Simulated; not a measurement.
The cell is COD entry 9016149, as deposited and not checked against the literature; nothing was relaxed. Its inner coordinates are ideal values, not refined ones.

CoBr2: DFT, PBE, PAW with the program's default frozen-core files, scalar-relativistic.

```yaml
crystal:
  lattice:
    - [3.7279988286, 0.0, 0.0]
    - [-1.8639994143, 3.2285416908, 0.0]
    - [0.0, 0.0, 6.169]
  atoms:
    - { symbol: Co, position: [0.0, 0.0, 0.0], spin: 2.0 }
    - { symbol: Br, position: [0.3333333333, 0.6666666667, 0.25] }
    - { symbol: Br, position: [0.6666666667, 0.3333333333, 0.75] }
magnetization:
  spin_polarized: true
kpoints:
  mp_grid: { grid: [10, 10, 6] }
  band_path:
    path:
      - [0.0, 0.0, 0.0]
      - [0.5, 0.0, 0.0]
      - [0.3333333333, 0.3333333333, 0.0]
      - [0.0, 0.0, 0.0]
      - [0.0, 0.0, 0.5]
      - [0.5, 0.0, 0.5]
      - [0.3333333333, 0.3333333333, 0.5]
      - [0.0, 0.0, 0.5]
      - [0.5, 0.0, 0.5]
    npoints: 8
scf:
  occupations: { method: fermi_dirac, width: 0.08 }
hamiltonian:
  xc: pbe
  pseudopotentials: { kind: paw }
output:
  forces: true
  stress: true
  eigenvalues: true
  efg: { contact_densities: true }
  populations: true
  bader: true
  dos: { projected: true, de: 0.2, e_range: [-14, 8] }
```

Output:

```
Engine: dft
Pseudopotentials: kind: paw
Pseudopotential: Co, paw, valence charge 17, recommended cutoff 420 eV (normal)
Pseudopotential: Br, paw, valence charge 7, recommended cutoff 420 eV (normal)
Functional definition: PBE
  parameter kappa = 0.804
  parameter beta = 0.06672455060314922
  exchange = pbe_x(kappa = kappa, mu = beta*pi^2/3)
  correlation = pbe_c(beta = beta)
Crystal: 3 atoms, lattice volume = 74.250 Å³
Basis set: ecut = 420 eV, 1449 PW (Γ), exchange–correlation on 50×50×90 points (8 copies of the dense FFT grid, shifted against one another)
Bands: 21, of which v1, the nominal top of the filled ones, is band 16 counted from 1 (15 counted from 0)
Symmetry: 12 space group operations
Space group: P-3m1 (ITA 164), of the structure as read, at distance tolerance 4.2e-5 Å
Magnetic group: BNS 164.85 (UNI 1315), of the structure as read, at distance tolerance 4.2e-5 Å
k-points: 72 of 600
Non-local potential: Co, projectors of the file, l = 0: 3, l = 1: 2, l = 2: 3, l = 3: 1
Non-local potential: Br, projectors of the file, l = 0: 2, l = 1: 2, l = 2: 2
PAW form: soft (Blöchl's): semilocal exchange-correlation on the pseudo side does not see the compensation charge
PAW one-centre angular grid: Co, 590 points (default); XC on 64 Gauss nodes
PAW one-centre angular grid: Br, 110 points (default); XC on 64 Gauss nodes
Initial density: superposition of atomic densities (chi_scale 0.1, normalization cell, long waves kept (reshape's long-wave potential 0.10 eV rms))
Starting moments: Σ|m| = 2 μB on 1 of 3 sites
Initial wavefunctions: pseudopotential atomic-orbital guess
Functional: x = pbe(κ = 0.804, μ = 0.2195149727645171), c = pbe(β = 0.06672455060314922)
SCF iter   1: F=—  HF=-10692.473670 eV  |F-HF|=—  |Δ(HF+E_count)|=         —  Δρ=5.70e-2 (↑5.70e-2 ↓2.66e-2)  dr2=4.93e0  dr2_m=5.26e-1  M=2.715 μB ∫|m|=2.718 μB  β_m=0.30  ethr=3.10e-3  ⟨swp⟩=5.7  Hψ=14201  notcnv=0
Mixer restart at iter 1: flushing history
preconditioner: auto → Kerker (q_TF=auto, 2.359 Å⁻¹)  [metal: Δε(μ)=0.005 eV  Ē_g=9.415 eV  σ=0.080 eV  W_gap=0.02  n_scr=22 (ndim 8)  ℏωp=20.7 eV  f_vac=0.027  D(μ)=6.94/eV (n_scr^D=98)]
spin=Collinear: Kerker preconditioning applied to the charge; magnetization (m = ρ↑ − ρ↓) channel mixes plain (no charge-response kernel on spin).
SCF iter   2: F=—  HF=-10693.212997 eV  |F-HF|=—  |Δ(HF+E_count)|=   7.39e-1  Δρ=3.26e-2 (↑3.26e-2 ↓3.16e-2)  dr2=1.19e0  dr2_m=5.72e-1  M=2.946 μB ∫|m|=2.950 μB  β_m=0.44  ethr=3.10e-3  ⟨swp⟩=3.1  Hψ=6670  notcnv=0
SCF iter   3: F=—  HF=-10693.317273 eV  |F-HF|=—  |Δ(HF+E_count)|=   1.04e-1  Δρ=1.63e-2 (↑1.63e-2 ↓1.05e-2)  dr2=6.61e-1  dr2_m=7.22e-2  M=2.937 μB ∫|m|=2.947 μB  β_m=0.49  ethr=3.10e-3  ⟨swp⟩=2.1  Hψ=4798  notcnv=0
SCF iter   4: F=—  HF=-10693.269355 eV  |F-HF|=—  |Δ(HF+E_count)|=   4.79e-2  Δρ=4.18e-3 (↑3.87e-3 ↓4.18e-3)  dr2=7.73e-2  dr2_m=1.17e-3  M=2.986 μB ∫|m|=3.013 μB  β_m=0.75  ethr=2.13e-3  ⟨swp⟩=3.0  Hψ=4808  notcnv=0
SCF iter   5: F=—  HF=-10693.343853 eV  |F-HF|=—  |Δ(HF+E_count)|=         —  Δρ=1.52e-2 (↑2.05e-3 ↓1.52e-2)  dr2=3.81e-2  dr2_m=4.23e-2  M=2.996 μB ∫|m|=3.029 μB  β_m=1.00  ethr=2.49e-4  ⟨swp⟩=2.5  Hψ=6434  notcnv=0
Mixer restart at iter 5: flushing history
SCF iter   6: F=—  HF=-10693.309314 eV  |F-HF|=—  |Δ(HF+E_count)|=   3.45e-2  Δρ=3.73e-3 (↑2.86e-3 ↓3.73e-3)  dr2=1.21e-2  dr2_m=1.37e-3  M=2.996 μB ∫|m|=3.026 μB  β_m=0.75  ethr=1.61e-4  ⟨swp⟩=2.0  Hψ=5979  notcnv=0
SCF iter   7: F=—  HF=-10693.312092 eV  |F-HF|=—  |Δ(HF+E_count)|=   2.78e-3  Δρ=3.41e-3 (↑1.98e-3 ↓3.41e-3)  dr2=9.80e-3  dr2_m=9.62e-4  M=2.997 μB ∫|m|=3.028 μB  β_m=0.67  ethr=3.90e-5  ⟨swp⟩=2.0  Hψ=7105  notcnv=0
SCF iter   8: F=—  HF=-10693.311134 eV  |F-HF|=—  |Δ(HF+E_count)|=   9.58e-4  Δρ=2.33e-3 (↑9.67e-4 ↓2.33e-3)  dr2=2.89e-3  dr2_m=7.33e-4  M=2.997 μB ∫|m|=3.027 μB  β_m=0.23  ethr=3.16e-5  ⟨swp⟩=2.1  Hψ=5862  notcnv=0
SCF iter   9: F=—  HF=-10693.312189 eV  |F-HF|=—  |Δ(HF+E_count)|=         —  Δρ=1.70e-3 (↑4.44e-4 ↓1.70e-3)  dr2=1.20e-3  dr2_m=4.39e-4  M=2.997 μB ∫|m|=3.027 μB  β_m=0.83  ethr=9.33e-6  ⟨swp⟩=2.2  Hψ=3794  notcnv=0
Mixer restart at iter 9: flushing history
SCF iter  10: F=—  HF=-10693.313160 eV  |F-HF|=—  |Δ(HF+E_count)|=   9.71e-4  Δρ=1.21e-3 (↑2.51e-4 ↓1.21e-3)  dr2=6.21e-4  dr2_m=2.18e-4  M=2.997 μB ∫|m|=3.028 μB  β_m=0.92  ethr=3.89e-6  ⟨swp⟩=2.9  Hψ=5579  notcnv=0
SCF iter  11: F=—  HF=-10693.314305 eV  |F-HF|=—  |Δ(HF+E_count)|=   1.15e-3  Δρ=1.15e-3 (↑9.30e-4 ↓1.15e-3)  dr2=1.41e-3  dr2_m=7.52e-5  M=2.997 μB ∫|m|=3.027 μB  β_m=0.62  ethr=2.00e-6  ⟨swp⟩=2.0  Hψ=5472  notcnv=0
SCF iter  12: F=—  HF=-10693.314153 eV  |F-HF|=—  |Δ(HF+E_count)|=   1.53e-4  Δρ=1.84e-4 (↑9.48e-5 ↓1.84e-4)  dr2=1.97e-5  dr2_m=5.19e-6  M=2.998 μB ∫|m|=3.028 μB  β_m=0.89  ethr=2.00e-6  ⟨swp⟩=2.0  Hψ=6036  notcnv=0
SCF iter  13: F=—  HF=-10693.314162 eV  |F-HF|=—  |Δ(HF+E_count)|=   9.11e-6  Δρ=2.84e-5 (↑1.85e-5 ↓2.84e-5)  dr2=2.17e-6  dr2_m=5.63e-8  M=2.998 μB ∫|m|=3.028 μB  β_m=0.94  ethr=6.35e-8  ⟨swp⟩=2.0  Hψ=5514  notcnv=0
SCF iter  14: F=—  HF=-10693.314163 eV  |F-HF|=—  |Δ(HF+E_count)|=   9.62e-7  Δρ=2.20e-5 (↑7.79e-6 ↓2.20e-5)  dr2=6.57e-7  dr2_m=5.57e-8  M=2.998 μB ∫|m|=3.028 μB  β_m=0.97  ethr=7.00e-9  ⟨swp⟩=2.0  Hψ=4386  notcnv=0
SCF iter  15: F=—  HF=-10693.314163 eV  |F-HF|=—  |Δ(HF+E_count)|=   4.51e-7  Δρ=1.61e-5 (↑9.29e-6 ↓1.61e-5)  dr2=5.08e-7  dr2_m=1.06e-8  M=2.998 μB ∫|m|=3.028 μB  β_m=0.99  ethr=2.12e-9  ⟨swp⟩=2.1  Hψ=3713  notcnv=0
SCF iter  16: F=—  HF=-10693.314163 eV  |F-HF|=—  |Δ(HF+E_count)|=   5.92e-8  Δρ=4.32e-6 (↑1.93e-6 ↓4.32e-6)  dr2=4.16e-8  dr2_m=1.74e-9  M=2.998 μB ∫|m|=3.028 μB  β_m=0.99  ethr=1.64e-9  ⟨swp⟩=2.1  Hψ=4338  notcnv=0
SCF iter  17: F=-10693.314163 eV  HF=-10693.314163 eV  |F-HF|=1.45e-9  |Δ(HF+E_count)|=   2.82e-8  Δρ=8.68e-7 (↑6.08e-7 ↓8.68e-7)  dr2=4.42e-9  dr2_m=5.94e-11  M=2.998 μB ∫|m|=3.028 μB  ethr=1.34e-10  ⟨swp⟩=2.9  Hψ=9662  notcnv=0
SCF 1 converged in 17 iterations: F = -10693.314163 eV  dr2 = 4.42e-9
  greatest PAW one-centre occupation: 1.003 electrons in one spin orbital (limit 2), on the Co atom at site 0 (counted from 0), in its partial waves of l = 1
NSCF: frozen V_eff on 65 k-points
SCF converged after 17 iterations
Magnetization: 2.9978 μB (16.9989 up, 14.0011 down)
Absolute magnetization: 3.0262 μB (∫|ρ↑−ρ↓|, with the PAW one-centre terms)
Spin contamination: 0.0066 ħ² per cell (⟨S²⟩ above its minimum at these occupations)
Per-site moments (μB) at R_I (Å): [(2.496312662385547, 1.0922446572714848), (0.18058791879225983, 1.0922446572714848), (0.18058791879225974, 1.0922446572714848)]
Free energy (F): -10693.314163 eV
Harris-Foulkes:  -10693.314163 eV  (|F-HF|=1.45e-9)
Internal energy: -10693.283135 eV  (E = F + TS)
E sigma→0 (E₀):  -10693.298649 eV
Entropy (-TS):   -0.031028 eV (-10.343 meV/atom)
Fermi energy:    5.419267 eV
--- Per-component energies (eV) ---
  E_band       = -479.458803
  E_kinetic    = 707.260020
  E_local      = -5353.951091  (includes V_loc(G=0)·N_el)
  E_nonlocal   = 606.394551
  E_hartree    = 2241.817646
  E_xc         = -682.042005
  E_vxc        = -404.421671  (∫ρ·V_xc dr)
  E_paw        = -6013.375789  (= ΣΔE_a)
  E_vpaw       = -518.374196  (= ΣTr[D̂ρ^β])
  E_aug_tail   = 0.000054  (compensation charges beyond the density's cutoff)
  E_ewald      = -2199.386521
  E_smearing   = -0.031028  (= −TS)
  E_closure    = 0.000000  (closes the sum)
  Σ components = -10693.314163   (vs F -10693.314163, Δ=0.00e0)
--- Forces (eV/Å), atoms counted from 1 ---
  atom   1  Co    -0.00000000    -0.00000000     0.00000000
  atom   2  Br    -0.00000000     0.00000000    -0.80192576
  atom   3  Br     0.00000000    -0.00000000     0.80192576
  max |Σ_I F_I| component: 2.78e-17 eV/Å
--- Stress (GPa, compression-positive) ---
       -1.378237       0.000000      -0.000000
        0.000000      -1.378237       0.000000
       -0.000000       0.000000      -2.913581
  P = ⅓ Tr σ = -1.8900 GPa (-18.900 kbar)
--- PAW observables at the nuclei: V_zz in 10²¹ V/m², potentials from the cell's mean, atoms counted from 1 ---
  atom   1  Co V_zz =    +9.385355   η = 0.0000   by run symmetry: allowed
            electrostatic potential = -3380.625991 V   contact ρ = 114673.423173 e/Å³   contact ρ_s (e/Å³): all electrons -2.281860, valence +3.983606
  atom   2  Br V_zz =    +0.915571   η = 0.0000   by run symmetry: allowed
            electrostatic potential = -4907.224917 V   contact ρ = 293246.430834 e/Å³   contact ρ_s (e/Å³): all electrons +1.519780, valence +1.233410
  atom   3  Br V_zz =    +0.915571   η = 0.0000   by run symmetry: allowed
            electrostatic potential = -4907.224917 V   contact ρ = 293246.430834 e/Å³   contact ρ_s (e/Å³): all electrons +1.519780, valence +1.233410
--- Band table (eV; the first three rows and the last of 144) ---
  k-point 0 ↑: bands = ["-91.1483", "-54.8811", "-54.1953", "-54.1953", "-9.9489", "-9.2250", "0.0964", "1.5920", "1.5920", "2.4926", "3.2550", "3.2550", "4.1134", "4.1436", "4.1436", "4.9683", "4.9683", "8.4500", "10.4727", "13.6080", "13.6080"]
  k-point 1 ↑: bands = ["-91.1483", "-54.8811", "-54.1953", "-54.1953", "-9.9122", "-9.2733", "0.2435", "1.5962", "1.5962", "2.4923", "3.2554", "3.2554", "3.7739", "4.1070", "4.1070", "5.0061", "5.0061", "8.8041", "10.5011", "13.5472", "13.5472"]
  k-point 2 ↑: bands = ["-91.1483", "-54.8811", "-54.1953", "-54.1953", "-9.8157", "-9.3927", "0.6110", "1.6047", "1.6047", "2.4904", "3.0953", "3.2563", "3.2563", "4.0408", "4.0408", "5.0744", "5.0744", "9.5120", "10.5260", "13.4357", "13.4357"]
  k-point 71 ↓: bands = ["-88.1924", "-51.6900", "-51.4552", "-51.4548", "-8.8706", "-8.8554", "1.0355", "1.3338", "1.6300", "2.1468", "3.1108", "3.1140", "5.1379", "5.1398", "5.5905", "6.6894", "6.8094", "10.8757", "11.9318", "12.0610", "13.9699"]
--- Löwdin populations: 3 sites ---
  site symbol       q [e]    m [muB]
     0     Co     16.1143     2.4799
     1     Br      7.3541     0.2625
     2     Br      7.3541     0.2625
  spilling = 0.005729 (of n_electrons = 31.000000)
--- Bader charges: 3 sites ---
  site symbol  charge [e]  shift [e]    m [muB]
     0     Co      0.9459     0.0045     2.5166
     1     Br     -0.4729     0.0022     0.2406
     2     Br     -0.4729     0.0022     0.2406
  estimated error of the sums over rays = 3.0e-4 e
```

populations.tsv:

```
# site	symbol	l	j	q_up	q_dn
# orbitals = lowdin
# n_electrons = 31.000000
# spilling = 0.005729
0	Co	0_3S	-	0.998500	0.998692
0	Co	0_4S	-	0.313320	0.296605
0	Co	1_3P	-	2.999932	2.999808
0	Co	2_3D	-	4.985318	2.522100
1	Br	0_4S	-	0.974318	0.966940
1	Br	1_4P	-	2.833984	2.578819
2	Br	0_4S	-	0.974318	0.966940
2	Br	1_4P	-	2.833984	2.578819
```

bader_charges.tsv:

```
# site	symbol	x_ang	y_ang	z_ang	partial_charge_e	electrons	volume_ang3	relative_density_drop	shared_charge_e	partial_wave_shift_e	spin_moment_mub
# quadrature_error_electrons = 3.0e-4
0	Co	0.0000	0.0000	0.0000	0.94588	26.05412	12.66	-	0.94588	0.00446	2.51657
1	Br	0.0000	2.1524	1.5422	-0.47294	35.47294	30.80	-	-0.47294	0.00223	0.24062
2	Br	1.8640	1.0762	4.6267	-0.47294	35.47294	30.80	-	-0.47294	0.00223	0.24062
```

Other magnetic orders may lie lower; this is the state that the run reached.

The run behind this (3 atoms in its input) took 59 s (wall time) on one thread (processor not recorded). The program was a development build.
